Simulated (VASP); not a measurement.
# CuO (Cccm) in VASP: band structure with PBEsol

Aim: the band structure of CuO with PBEsol.

Program: VASP 6.6.1. These are calculated values, not measurements. Logs are shortened: lines on timing, memory, paths and dates and some standing lists are left out, and cuts for length are marked.

### Step 1. The crystal as given

It takes space group Cccm (No. 66, orthorhombic). Conventional cell: a = 4.083 Å, b = 4.112 Å, c = 5.101 Å, α = 90.00°, β = 90.00°, γ = 90.00°. Cu (site symmetry 2/m) has 4 O at 1.93 Å as nearest neighbours. Around O (site symmetry 222) lie 4 Cu at 1.93 Å.

### Step 2. Band structure, PBEsol

INCAR

```
ALGO = Normal
EDIFF = 1E-6
ENCUT = 520
GGA = PS
ICORELEVEL = 1
ISIF = 2
ISMEAR = 1
KPAR = 2
LASPH = T
LCHARG = F
LMAXMIX = 4
LREAL = F
LWAVE = F
NBANDS = 25
NELM = 80
PREC = Accurate
SIGMA = 0.1
```

KPOINTS

```
k-points
0
Gamma
  14 14 8
```

POSCAR

```
CuO                                     
1.0
    2.0353384324     -2.0559078003      0.1571056545
    2.0353384324      2.0559078003      0.1571056545
   -0.3924699476      0.0000000000      5.0862142488
  Cu              O             
     2     2
Direct
     0.0000000000000000    0.5000000000000000    0.0000000000000000
     0.5000000000000000    0.0000000000000000    0.5000000000000000
     0.4999249366680247    0.5000750633319754    0.2500000000000000
     0.5000750633319754    0.4999249366680247    0.7500000000000000
```

KPOINTS_OPT

```
explicit points
108
Reciprocal
 0.0000000000  0.0000000000  0.0000000000 1
-0.0555555556 -0.0555555556  0.0000000000 1
-0.1111111111 -0.1111111111  0.0000000000 1
-0.1666666667 -0.1666666667  0.0000000000 1
-0.2222222222 -0.2222222222  0.0000000000 1
-0.2777777778 -0.2777777778  0.0000000000 1
-0.3333333333 -0.3333333333  0.0000000000 1
-0.3888888889 -0.3888888889  0.0000000000 1
-0.4444444444 -0.4444444444  0.0000000000 1
-0.5000000000 -0.5000000000  0.0000000000 1
-0.5000000000 -0.5000000000  0.0000000000 1
-0.5027538634 -0.5027538634  0.0363899870 1
-0.5055077267 -0.5055077267  0.0727799740 1
-0.5082615901 -0.5082615901  0.1091699610 1
-0.5110154535 -0.5110154535  0.1455599480 1
-0.5137693168 -0.5137693168  0.1819499350 1
-0.5165231802 -0.5165231802  0.2183399220 1
-0.5192770436 -0.5192770436  0.2547299090 1
-0.5220309069 -0.5220309069  0.2911198960 1
-0.5247847703 -0.5247847703  0.3275098830 1
-0.5247847703 -0.5247847703  0.3275098830 1
-0.5220309069 -0.5220309069  0.3466754516 1
-0.5192770436 -0.5192770436  0.3658410201 1
-0.5165231802 -0.5165231802  0.3850065887 1
-0.5137693168 -0.5137693168  0.4041721572 1
-0.5110154535 -0.5110154535  0.4233377258 1
-0.5082615901 -0.5082615901  0.4425032943 1
-0.5055077267 -0.5055077267  0.4616688629 1
-0.5027538634 -0.5027538634  0.4808344314 1
-0.5000000000 -0.5000000000  0.5000000000 1
-0.5000000000 -0.5000000000  0.5000000000 1
-0.5148341762 -0.4851658238  0.5000000000 1
-0.5296683524 -0.4703316476  0.5000000000 1
-0.5445025286 -0.4554974714  0.5000000000 1
-0.5593367048 -0.4406632952  0.5000000000 1
-0.5741708810 -0.4258291190  0.5000000000 1
-0.5890050572 -0.4109949428  0.5000000000 1
-0.6038392334 -0.3961607666  0.5000000000 1
-0.6186734096 -0.3813265904  0.5000000000 1
-0.6335075858 -0.3664924142  0.5000000000 1
-0.3664924142  0.3664924142  0.5000000000 1
-0.3257710348  0.3257710348  0.5000000000 1
-0.2850496555  0.2850496555  0.5000000000 1
-0.2443282761  0.2443282761  0.5000000000 1
-0.2036068968  0.2036068968  0.5000000000 1
-0.1628855174  0.1628855174  0.5000000000 1
-0.1221641381  0.1221641381  0.5000000000 1
-0.0814427587  0.0814427587  0.5000000000 1
-0.0407213794  0.0407213794  0.5000000000 1
 0.0000000000  0.0000000000  0.5000000000 1
 0.0000000000  0.0000000000  0.5000000000 1
-0.0528016922 -0.0528016922  0.5191655686 1
-0.1056033844 -0.1056033844  0.5383311371 1
-0.1584050766 -0.1584050766  0.5574967057 1
-0.2112067688 -0.2112067688  0.5766622742 1
-0.2640084609 -0.2640084609  0.5958278428 1
-0.3168101531 -0.3168101531  0.6149934113 1
-0.3696118453 -0.3696118453  0.6341589799 1
-0.4224135375 -0.4224135375  0.6533245484 1
-0.4752152297 -0.4752152297  0.6724901170 1
-0.5000000000 -0.5000000000  0.0000000000 1
-0.5125257370 -0.4874742630  0.0000000000 1
-0.5250514740 -0.4749485260  0.0000000000 1
-0.5375772110 -0.4624227890  0.0000000000 1
-0.5501029480 -0.4498970520  0.0000000000 1
-0.5626286849 -0.4373713151  0.0000000000 1
-0.5751544219 -0.4248455781  0.0000000000 1
-0.5876801589 -0.4123198411  0.0000000000 1
-0.6002058959 -0.3997941041  0.0000000000 1
-0.6127316329 -0.3872683671  0.0000000000 1
-0.3872683671  0.3872683671  0.0000000000 1
-0.3442385485  0.3442385485  0.0000000000 1
-0.3012087300  0.3012087300  0.0000000000 1
-0.2581789114  0.2581789114  0.0000000000 1
-0.2151490928  0.2151490928  0.0000000000 1
-0.1721192743  0.1721192743  0.0000000000 1
-0.1290894557  0.1290894557  0.0000000000 1
-0.0860596371  0.0860596371  0.0000000000 1
-0.0430298186  0.0430298186  0.0000000000 1
 0.0000000000  0.0000000000  0.0000000000 1
 0.0000000000  0.0000000000  0.0000000000 1
-0.0555555556  0.0000000000  0.0000000000 1
-0.1111111111  0.0000000000  0.0000000000 1
-0.1666666667  0.0000000000  0.0000000000 1
-0.2222222222  0.0000000000  0.0000000000 1
-0.2777777778  0.0000000000  0.0000000000 1
-0.3333333333  0.0000000000  0.0000000000 1
-0.3888888889  0.0000000000  0.0000000000 1
-0.4444444444  0.0000000000  0.0000000000 1
-0.5000000000  0.0000000000  0.0000000000 1
-0.5000000000  0.0000000000  0.5000000000 1
-0.4444444444  0.0000000000  0.4444444444 1
-0.3888888889  0.0000000000  0.3888888889 1
-0.3333333333  0.0000000000  0.3333333333 1
-0.2777777778  0.0000000000  0.2777777778 1
-0.2222222222  0.0000000000  0.2222222222 1
-0.1666666667  0.0000000000  0.1666666667 1
-0.1111111111  0.0000000000  0.1111111111 1
-0.0555555556  0.0000000000  0.0555555556 1
 0.0000000000  0.0000000000  0.0000000000 1
 0.0000000000  0.0000000000  0.0000000000 1
-0.5000000000  0.0000000000  0.0000000000 1
-0.5247847703 -0.5247847703  0.3275098830 1
-0.4752152297 -0.4752152297  0.6724901170 1
-0.6335075858 -0.3664924142  0.5000000000 1
-0.3664924142  0.3664924142  0.5000000000 1
-0.5000000000 -0.5000000000  0.5000000000 1
-0.5000000000  0.0000000000  0.5000000000 1
```

Potentials or basis: VASP PAW PBE potentials, release 64 (Cu, O).

Started as:

```bash
$ cat potpaw_PBE.64/Cu/POTCAR potpaw_PBE.64/O/POTCAR > POTCAR
$ mpirun -np 2 vasp_std > vasp.out
```

OUTCAR:

```text
EDIFF = 1E-6
   ENCUT = 520
   GGA = PS
   ISIF = 2
   ISMEAR = 1
   LASPH = T
   LREAL = F
   NELM = 80
   PREC = Accurate

 ion  position               nearest neighbor table
   1  0.000  0.500  0.000-   3 1.93   4 1.93   4 1.93   3 1.93
   2  0.500  0.000  0.500-   3 1.93   4 1.93   3 1.93   4 1.93
   3  0.500  0.500  0.250-   1 1.93   2 1.93   1 1.93   2 1.93
   4  0.500  0.500  0.750-   1 1.93   2 1.93   2 1.93   1 1.93

  LATTYP: Found a simple monoclinic cell.
 ALAT       =     4.1118156006
 B/A-ratio  =     1.2406524132
 C/A-ratio  =     1.5800260757
 COS(beta)  =    -0.9493514209

  Lattice vectors:

 A1 = (   0.0000000000,   4.1118156006,   0.0000000000)
 A2 = (  -0.3924699476,   0.0000000000,   5.0862142488)
 A3 = (   2.0353384324,  -6.1677234009,   0.1571056545)

Analysis of symmetry for initial positions (statically):
=====================================================================
 Subroutine PRICEL returns:
 Original cell was already a primitive cell.

 Routine SETGRP: Setting up the symmetry group for a
 simple monoclinic supercell.

 Subroutine GETGRP returns: Found  2 space group operations
 (whereof  2 operations were pure point group operations)
 out of a pool of  4 trial point group operations.

The static configuration has the point symmetry S_2 .

Analysis of symmetry for dynamics (positions and initial velocities):
=====================================================================
 Subroutine PRICEL returns:
 Original cell was already a primitive cell.

 Routine SETGRP: Setting up the symmetry group for a
 simple monoclinic supercell.

 Subroutine GETGRP returns: Found  2 space group operations
 (whereof  2 operations were pure point group operations)
 out of a pool of  4 trial point group operations.

The dynamic configuration has the point symmetry S_2 .

 Subroutine INISYM returns: Found  2 space group operations
 (whereof  2 operations are pure point group operations),
 and found     1 'primitive' translations

----------------------------------------------------------------------------------------

                                     Primitive cell

  volume of cell :      42.8197

  direct lattice vectors                    reciprocal lattice vectors
     2.035338432 -2.055907800  0.157105654     0.244204866 -0.243201568  0.018843695
     2.035338432  2.055907800  0.157105654     0.244204866  0.243201568  0.018843695
    -0.392469948  0.000000000  5.086214249    -0.015086256  0.000000000  0.195445777

  length of vectors
     2.897247246  2.897247246  5.101333948     0.345163880  0.345163880  0.196027159

  position of ions in fractional coordinates (direct lattice)
     0.000000000  0.500000000  0.000000000
     0.500000000  0.000000000  0.500000000
     0.499924937  0.500075063  0.250000000
     0.500075063  0.499924937  0.750000000

  ion indices of the primitive-cell ions
[... 37 lines left out ...]
  0.214286  0.000000  0.000000      2.000000
  0.285714  0.000000  0.000000      2.000000
  0.357143  0.000000  0.000000      2.000000
[... 16 lines left out ...]
 -0.000000  0.142857  0.000000      2.000000
  0.071429  0.142857  0.000000      2.000000
 [... further k-points ...]
   k-points           NKPTS =    788   k-points in BZ     NKDIM =    788   number of bands    NBANDS=     25
   number of dos      NEDOS =    301   number of ions     NIONS =      4
   total plane-waves  NPLWV =  23040
   dimension x,y,z NGX =    24 NGY =   24 NGZ =   40
   dimension x,y,z NGXF=    48 NGYF=   48 NGZF=   80
   ions per type =               2   2
   NGX,Y,Z   is equivalent  to a cutoff of  13.77, 13.77, 13.04 a.u.
   NGXF,Y,Z  is equivalent  to a cutoff of  27.54, 27.54, 26.07 a.u.
 SYSTEM =  unknown system
   PREC   = accura    normal or accurate (medium, high low for compatibility)
   ISTART =      0    job   : 0-new  1-cont  2-samecut
   ICHARG =      2    charge: 1-file 2-atom 10-const
   ISPIN  =      1    spin polarized calculation?
   LNONCOLLINEAR =      F non collinear calculations
   LSORBIT =      F    spin-orbit coupling
   LASPH  =      T    aspherical Exc in radial PAW
   ENCUT  =  520.0 eV  38.22 Ry    6.18 a.u.   5.39  5.39  9.49*2*pi/ulx,y,z
   NELM   =     80;   NELMIN=  2; NELMDL= -5     # of ELM steps
   EDIFF  = 0.1E-05   stopping-criterion for ELM
   LREAL  =      F    real-space projection
   EDIFFG = 0.1E-04   stopping-criterion for IOM
   NSW    =      0    number of steps for IOM
   IBRION =     -1    ionic relax: 0-MD 1-quasi-New 2-CG
   NFREE  =      0    steps in history (QN), initial steepest desc. (CG)
   ISIF   =      2    stress and relaxation
   ISYM   =      2    0-nonsym 1-usesym 2-fastsym
   POTIM  = 0.5000    time-step for ionic-motion
   TEBEG  =    0.0;   TEEND  =   0.0 temperature during run
   PSTRESS=    0.0 pullay stress
   NELECT =      34.0000    total number of electrons
   NUPDOWN=      -1.0000    fix difference up-down
   EMIN   =  10.00;   EMAX   =-10.00  energy-range for DOS
   EFERMI =   0.00;   METHOD = LEGACY
   ISMEAR =     1;   SIGMA  =   0.10  broadening in eV -4-tet -1-fermi 0-gaus
   EFERMI_NEDOS =   21; number of points for ismear=-14 and -15
   IALGO  =     38    algorithm
   IMIX   =      4    mixing-type and parameters
     AMIX     =   0.40;   BMIX     =  1.00
     AMIX_MAG =   1.60;   BMIX_MAG =  1.00
  volume/ion in A,a.u.               =      10.70        72.24
  Fermi-wavevector in a.u.,A,eV,Ry     =   1.515956  2.864741 31.267839  2.298121
  Thomas-Fermi vector in A             =   2.625410
   LORBIT       =      0    0 simple, 1 ext, 2 COOP (PROOUT), +10 PAW based schemes
   GGA     = PS    functional components
   LHFCALC =     F    Hartree Fock is set to
   AEXX    =    0.0000 exact exchange contribution
   IVDW    =     0    specifies the selected vdW correction
   LEPSILON=     F    determine dielectric tensor
   LRPA    =     F    only Hartree local field effects (RPA)
 non-spin polarized calculation
 Methfessel and Paxton  Order N= 1 SIGMA  =   0.10
  energy-cutoff  :      520.00
  volume of cell :       42.82
 maximum number of plane-waves:      1175
 NGX is ok and might be reduce to    24
   NGX = 11   NGY = 11   NGZ = 19

 number of electron      33.9999969 magnetization

 Free energy of the ion-electron system (eV)
  ---------------------------------------------------
  ext. energy  EPLUGINS =         0.00000000
  ---------------------------------------------------
  free energy    TOTEN  =       -21.47664462 eV

  energy without entropy =      -21.47519560  energy(sigma->0) =      -21.47616162

 the core state eigenenergies are
   1-  1s  -8843.8632  2s  -1056.1657  2p   -910.6263  3s   -107.7657  3p    -65.1220

   2-  1s  -8843.8632  2s  -1056.1657  2p   -910.6262  3s   -107.7657  3p    -65.1220

   3-  1s   -502.0304
   4-  1s   -502.0304

 E-fermi :   5.1761     XC(G=0): -11.7848

 val. band max:        5.1726164975   @ k =   0.2857   0.4286   0.3750
 cond. band min:       5.1767729615   @ k =  -0.0000  -0.3571   0.1250
 fundamental gap:      0.0041564640
 Fermi energy:         5.1760640338

 k-point     1 :       0.0000    0.0000    0.0000
  band No.  band energies     occupation
      1     -14.8765      2.00000
      2     -13.4572      2.00000
      3      -3.3478      2.00000
      4      -0.5286      2.00000
      5      -0.5135      2.00000
      6       1.2257      2.00000
[... 661 lines left out ...]
     24      19.2608      0.00000
     25      20.1603      0.00000

 [... further k-points ...]

------------------------ aborting loop because EDIFF is reached ----------------------------------------

  FORCE on cell =-STRESS in cart. coord.  units (eV):
  Direction    XX          YY          ZZ          XY          YZ          ZX
  --------------------------------------------------------------------------------------
  -------------------------------------------------------------------------------------
  Total        0.0120515     -0.0105834      0.0133730     -0.0000296     -0.0000003      0.0034688
  in kB        0.4509294     -0.3959975      0.5003761     -0.0011075     -0.0000098      0.1297924
  external PRESSURE =       0.1851026 kB  Pullay stress =       0.0000000 kB

 VOLUME and BASIS-vectors are now :
 -----------------------------------------------------------------------------
  energy-cutoff  :      520.00
  volume of cell :       42.82
      direct lattice vectors                 reciprocal lattice vectors
     2.035338432 -2.055907800  0.157105654     0.244204866 -0.243201568  0.018843695
     2.035338432  2.055907800  0.157105654     0.244204866  0.243201568  0.018843695
    -0.392469948  0.000000000  5.086214249    -0.015086256  0.000000000  0.195445777

 POSITION                                       TOTAL-FORCE (eV/Angst)
 -----------------------------------------------------------------------------------
      1.01767      1.02795      0.07855        -0.000000      0.000000      0.000000
      0.82143     -1.02795      2.62166        -0.000000     -0.000000      0.000000
      1.93722      0.00031      1.42866        -0.000009     -0.001576      0.000031
      1.74099     -0.00031      3.97177         0.000009      0.001576     -0.000031
 -----------------------------------------------------------------------------------
    total drift:                                0.000000      0.000000     -0.000000

  FREE ENERGIE OF THE ION-ELECTRON SYSTEM (eV)
  ---------------------------------------------------
  free  energy   TOTEN  =       -21.4766446246 eV

  energy  without entropy=      -21.4751955997  energy(sigma->0) =      -21.47616162
```

Wall time 2.9 min (2 MPI ranks of Intel Xeon Platinum 8559C (Emerald Rapids), shared host); peak memory 1.1 GiB.

Results:

```
Free energy             : -21.4766 eV
Pressure                : 0.0 GPa
Band gap along the path : none (metal or under the smearing width)
```

Levels at the corners of the path, in eV from the Fermi level:
| point | band 13 | band 14 | band 15 | band 16 | band 17 | band 18 | band 19 | band 20 | band 21 | band 22 |
| --- | --- | --- | --- | --- | --- | --- | --- | --- | --- | --- |
| Γ | -2.51 | -2.48 | -2.39 | -2.00 | 0.68 | 0.69 | 1.44 | 6.00 | 7.39 | 13.24 |
| Y | -2.44 | -2.44 | -1.66 | -1.24 | -1.23 | 1.16 | 1.89 | 7.13 | 9.87 | 10.00 |
| Y | -2.44 | -2.44 | -1.66 | -1.24 | -1.23 | 1.16 | 1.89 | 7.13 | 9.87 | 10.00 |
| F | -2.23 | -2.22 | -1.40 | -1.39 | -1.14 | 0.25 | 2.84 | 5.10 | 10.40 | 10.53 |
| F | -2.23 | -2.22 | -1.40 | -1.39 | -1.14 | 0.25 | 2.84 | 5.10 | 10.40 | 10.53 |
| L | -2.01 | -2.01 | -1.47 | -1.47 | -0.52 | -0.52 | 3.83 | 3.83 | 10.77 | 10.77 |
| L | -2.01 | -2.01 | -1.47 | -1.47 | -0.52 | -0.52 | 3.83 | 3.83 | 10.77 | 10.77 |
| I | -2.11 | -2.11 | -1.76 | -1.76 | -0.47 | -0.47 | 4.39 | 4.39 | 10.95 | 10.95 |
| I1 | -2.11 | -2.11 | -1.76 | -1.76 | -0.47 | -0.47 | 4.39 | 4.39 | 10.95 | 10.95 |
| Z | -2.39 | -2.39 | -1.62 | -1.62 | 0.08 | 0.08 | 3.50 | 3.50 | 11.68 | 11.68 |
| Z | -2.39 | -2.39 | -1.62 | -1.62 | 0.08 | 0.08 | 3.50 | 3.50 | 11.68 | 11.68 |
| F1 | -2.23 | -2.22 | -1.40 | -1.39 | -1.14 | 0.25 | 2.84 | 5.10 | 10.40 | 10.53 |
| Y | -2.44 | -2.44 | -1.66 | -1.24 | -1.23 | 1.16 | 1.89 | 7.13 | 9.87 | 10.00 |
| X1 | -2.42 | -2.22 | -1.82 | -1.40 | -1.40 | 1.00 | 3.00 | 5.98 | 10.07 | 10.38 |
| X | -2.42 | -2.22 | -1.82 | -1.40 | -1.40 | 1.00 | 3.00 | 5.98 | 10.07 | 10.38 |
| Γ | -2.51 | -2.48 | -2.39 | -2.00 | 0.68 | 0.69 | 1.44 | 6.00 | 7.39 | 13.24 |
| Γ | -2.51 | -2.48 | -2.39 | -2.00 | 0.68 | 0.69 | 1.44 | 6.00 | 7.39 | 13.24 |
| N | -2.36 | -1.98 | -1.64 | -1.57 | 0.22 | 0.46 | 3.51 | 5.93 | 6.53 | 10.94 |
| M | -2.48 | -2.45 | -2.11 | -1.89 | -0.15 | 0.69 | 4.19 | 5.94 | 8.21 | 8.98 |
| Γ | -2.51 | -2.48 | -2.39 | -2.00 | 0.68 | 0.69 | 1.44 | 6.00 | 7.39 | 13.24 |

Core levels (eV, on the scale of the bands):
| atom | levels |
| --- | --- |
| 1 Cu | 1s -8843.9, 2s -1056.2, 2p -910.6, 3s -107.8, 3p -65.1 |
| 2 Cu | 1s -8843.9, 2s -1056.2, 2p -910.6, 3s -107.8, 3p -65.1 |
| 3 O | 1s -502.0 |
| 4 O | 1s -502.0 |

Caveat: the PAW data sets were made with another functional, which shifts forces and pressure a little; the run has no spin polarisation; semilocal functionals often make such compounds metallic where correlation or magnetic order opens a gap, which also shifts bond lengths.
